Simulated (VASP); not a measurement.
This VASP 6.6.1 run on SrO needs a look.

Contents of INCAR:

```
SYSTEM = SrO
PREC = Accurate
ENCUT = 680
EDIFF = 1E-8
ISMEAR = 0
SIGMA = 0.05
LREAL = .False.
LASPH = .True.
NELM = 79
ALGO = Normal
ISIF = 3
LWAVE = .False.
LCHARG = .False.
METAGGA = R2SCAN
LMIXTAU = .True.
IVDW = 12
VDW_S6 = 1.0
VDW_S8 = 0.78981345
VDW_A1 = 0.49484001
VDW_A2 = 5.73083694
NELECT = 22.0
IBRION = 2
NSW = 40
EDIFFG = -0.002
```

File KPOINTS:

```
regular mesh
0
Gamma
  7 7 7
  0 0 0
```

File POSCAR:

```
SrO
1.0
    0.0000000000      2.5663000000      2.5663000000
    2.5663000000      0.0000000000      2.5663000000
    2.5663000000      2.5663000000      0.0000000000
Sr O
1 1
Cartesian
    2.5663000000      2.5663000000      2.5663000000
    0.0000000000      0.0000000000      0.0000000000
```

Potentials or basis: VASP PAW PBE potentials, release 64 (Sr_sv_GW, O_GW).

Launch:

```sh
$ cat potpaw_PBE.64/Sr_sv_GW/POTCAR potpaw_PBE.64/O_GW/POTCAR > POTCAR
$ mpirun -np 1 vasp_std > vasp.out
```

OUTCAR:

```text
SYSTEM = SrO
   PREC = Accurate
   ENCUT = 680
   EDIFF = 1E-8
   ISMEAR = 0
   LREAL = .False.
   LASPH = .True.
   NELM = 79
   ISIF = 3
   METAGGA = R2SCAN
   IVDW = 12
   NELECT = 22.0
   IBRION = 2
   NSW = 40
   EDIFFG = -0.002
 IVDW          = 12

 ion  position               nearest neighbor table
   1  0.500  0.500  0.500-   2 2.57   2 2.57   2 2.57   2 2.57   2 2.57   2 2.57
   2  0.000  0.000  0.000-   1 2.57   1 2.57   1 2.57   1 2.57   1 2.57   1 2.57

  LATTYP: Found a face centered cubic cell.
 ALAT       =     5.1326000000
[... 964 lines left out ...]
  Total    -104.78539  -104.78539  -104.78539     0.00000    -0.00000     0.00000
  in kB    -293.87695  -293.87695  -293.87695     0.00000    -0.00000     0.00000
  external pressure =     -293.88 kB  Pullay stress =        0.00 kB
[... 23 lines left out ...]
--------------------------------------- Ionic step        3  -------------------------------------------

 number of electron      22.0000000 magnetization

 Free energy of the ion-electron system (eV)
  ---------------------------------------------------
  ext. energy  EPLUGINS =         0.00000000
  ---------------------------------------------------
  free energy    TOTEN  =       -17.77316152 eV

  energy without entropy =      -17.76604561  energy(sigma->0) =      -17.76960357

------------------------ aborting loop because hard stop was set ---------------------------------------

 Edisp (eV)   -0.22661

 E8    (eV) :    -0.0995

  FORCE on cell =-STRESS in cart. coord.  units (eV):
  Direction    XX          YY          ZZ          XY          YZ          ZX
  --------------------------------------------------------------------------------------
  -------------------------------------------------------------------------------------
  Total      -5.05710    -5.05710    -5.05710     0.00000     0.00000     0.00000
  in kB     -44.60534   -44.60534   -44.60534     0.00000     0.00000     0.00000
  external pressure =      -44.61 kB  Pullay stress =        0.00 kB
[... 17 lines left out ...]
  FREE ENERGIE OF THE ION-ELECTRON SYSTEM (eV)
  ---------------------------------------------------
  free  energy   TOTEN  =       -17.9997711217 eV

  energy  without entropy=      -17.9926552177  energy(sigma->0) =      -17.99621317
```

On the terminal:

```text
POSCAR found type information on POSCAR SrO
 POSCAR found :  2 types and       2 ions
 scaLAPACK will be used
[... 43 lines left out ...]

 soft stop encountered!  aborting job ...
 deleting file STOPCAR
```

Diagnose the run.

The calculation hadn't finished when its time ran out. The input holds a flaw that was put in on purpose: wrong number of electrons (NELECT = 22).

The r2SCAN+D3(BJ) phonon run behind this was stopped at its time limit after 5.1 min of wall time on one MPI rank of Intel Xeon Platinum 8488C (Sapphire Rapids). The host was shared with other jobs, which can slow a run.
